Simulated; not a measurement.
Runs of the program on CoCl2. Symmetry: P-3m1, No. 164, trigonal system. The conventional cell has a = 3.540 Å, b = 3.540 Å, c = 5.973 Å, α = 90.00°, β = 90.00°, γ = 120.00°. Co (site symmetry -3m) has 6 Cl at 2.44 Å as nearest neighbours. Cl (site symmetry 3m) has 3 Co at 2.44 Å as nearest neighbours. The cell comes from a database or a generator and needn't be the stable form of this composition.

| level | U | hubbard projectors | double counting | gap on the mesh (eV) | pressure (GPa) | moment (μB) | largest force (eV/Å) |
| --- | --- | --- | --- | --- | --- | --- | --- |
| r2SCAN | - | - | - | 1.54 | 0.1 | 3.00 | 0.01 |
| r2SCAN+U | Co d U = 5 eV | ortho-atomic (the default) | fll (the default) | 4.39 | 2.8 | 3.00 | 0.31 |
| r2SCAN+U | Co d U = 8 eV | ortho-atomic (the default) | fll (the default) | 5.66 | 4.1 | 3.00 | 0.49 |
| r2SCAN+U | Co d U = 2 eV | ortho-atomic (the default) | fll (the default) | 2.95 | 1.3 | 3.00 | 0.12 |
| r2SCAN+U | Co d U = 4 eV | ortho-atomic (the default) | fll (the default) | 3.92 | 2.3 | 3.00 | 0.25 |
| r2SCAN+U | Co d U = 3 eV | ortho-atomic (the default) | fll (the default) | 3.45 | 1.8 | 3.00 | 0.19 |
| r2SCAN+U | Co d U = 1 eV | ortho-atomic (the default) | fll (the default) | 2.41 | 0.7 | 3.00 | 0.06 |
| r2SCAN+U | Co d U = 6 eV | ortho-atomic (the default) | fll (the default) | (a) | 3.2 | 3.00 | (b) |

Alike in all rows: task projected density of states; potentials or basis built-in PAW; spin collinear, ferromagnetic start; cell as given; k mesh 9 × 9 × 5; cutoff (eV) 500; smearing fermi-dirac 0.05 eV.

**Question.** Estimate the missing entries.

**Answer.** (a) 4.83; (b) 0.37.

Caveats: the magnetic or orbital state may not be the lowest; odd divisions of the mesh miss points on the zone boundary, where band edges often lie, so the gap on the mesh can be too wide; a cell with one magnetic atom can't hold antiferromagnetic order, which such compounds often take; the PAW data sets come from PBE, with cores solved anew for the run's functional, which leaves a small shift of forces and pressure; the density of states is complete only up to the lowest level of the last band computed.

A k mesh can miss the band edges.

Runs at the PBE level aren't shown here.

Time and hardware: 8 timed runs behind this (inputs of 3 atoms) needed 66 s to 1.9 min of wall time each (median 1.8 min), on 2 threads of Arm Neoverse V1. Launch command: `dft run input.yaml --threads 2 --pin off --max-ram 5632MiB --backend cpu --events-out ev --progress --plain --runs-dir out`. The hosts were shared, and the program was a development build.
